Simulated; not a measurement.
# Electric field gradients in Al₇C₃N₃

The cell is a computed structure from the Materials Project (it need not be an observed phase), taken as it stands.

```
Al C N
1.0
     3.25137    0.00000    0.00000
    -1.62568    2.81577    0.00000
     0.00000    0.00000   32.07934
Al C N
14 6 6
Direct
  0.00000 0.00000 0.61111
  0.00000 0.00000 0.39173
  0.00000 0.00000 0.11111
  0.33333 0.66667 0.68362
  0.33333 0.66667 0.96985
  0.00000 0.00000 0.24137
  0.33333 0.66667 0.53165
  0.33333 0.66667 0.81296
  0.00000 0.00000 0.89173
  0.66667 0.33333 0.46985
  0.66667 0.33333 0.03165
  0.66667 0.33333 0.31296
  0.66667 0.33333 0.18362
  0.00000 0.00000 0.74137
  0.66667 0.33333 0.25197
  0.00000 0.00000 0.49980
  0.33333 0.66667 0.75197
  0.00000 0.00000 0.99980
  0.00000 0.00000 0.67120
  0.00000 0.00000 0.17120
  0.33333 0.66667 0.91212
  0.66667 0.33333 0.41212
  0.00000 0.00000 0.33401
  0.00000 0.00000 0.83401
  0.66667 0.33333 0.08851
  0.33333 0.66667 0.58851
```

Atoms are numbered from 1 in the order listed; like atoms form one site, named after its first atom.

Level of theory: DFT, r2SCAN, plane waves and PAW, scalar-relativistic, 500 eV cutoff, Γ-centred 12×12×1 k-points, Fermi–Dirac smearing 0.05 eV.

V_zz is the principal component of the electric field gradient with the largest magnitude, η = (V_xx − V_yy)/V_zz and C_Q = eQV_zz/h. Directions are in the Cartesian axes of the cell vectors above, for the atom listed; none is given where the gradient is under 0.02 or η is above 0.95.

(1) Which values are expected at the nuclei?

Answers

(1) 

```
site  first atom                                       first shell  V_zz (10²¹ V/m²)     η  direction of V_zz (x, y, z)
 Al1           1                      1 C at 1.93 Å, 3 N at 2.01 Å             -3.25  0.00               0.00 0.00 1.00
 Al2           2                                4 N at 1.85–1.99 Å             -2.48  0.00               0.00 0.00 1.00
 Al4           4            4 C at 1.92–2.19 Å; also 1 N at 3.05 Å              5.17  0.00               0.00 0.00 1.00
 Al5           5                      1 N at 1.85 Å, 3 C at 2.11 Å             -3.44  0.00               0.00 0.00 1.00
 Al6           6            4 C at 1.91–2.25 Å; also 1 N at 2.97 Å              6.32  0.00               0.00 0.00 1.00
 Al7           7                      1 N at 1.82 Å, 3 C at 2.14 Å             -4.41  0.00               0.00 0.00 1.00
 Al8           8  1 C at 1.96 Å, 3 N at 1.99 Å; also 1 N at 3.18 Å             -2.19  0.00               0.00 0.00 1.00
 C15          15                               5 Al at 1.91–2.19 Å              1.39  0.00               0.00 0.00 1.00
 C16          16                               6 Al at 2.11–2.14 Å             -0.25  0.00               0.00 0.00 1.00
 C19          19                               5 Al at 1.92–2.25 Å              1.46  0.00               0.00 0.00 1.00
 N21          21          4 Al at 1.85–1.99 Å; also 1 Al at 3.18 Å             -0.66  0.00               0.00 0.00 1.00
 N23          23          4 Al at 1.85–1.99 Å; also 1 Al at 2.97 Å             -0.68  0.00               0.00 0.00 1.00
 N25          25          4 Al at 1.82–2.01 Å; also 1 Al at 3.05 Å             -0.32  0.00               0.00 0.00 1.00
```

An axis of threefold or higher order runs through Al1, Al2, Al4, Al5, Al6 and Al7 and others, so V_zz lies along it and η is zero.

The run finds no gap above 0.1 eV (a metal, or nearly one), so the gradients can move by 10 % or more with the k-mesh. With these PAW files V_zz is typically within 2 to 3 % of all-electron values, but misses above 10 % occur on Al. Semilocal functionals make gaps too small and can close them, so the real compound need not be a metal.

Hardware: 1 thread of Arm Neoverse V2 (aarch64; 8 cores open to the job, memory cap 2.5 GiB, no GPU), a shared host with a load of 0.4 a core. Wall time 2.1 min, CPU time 2.1 min, peak memory 1.1 GiB.
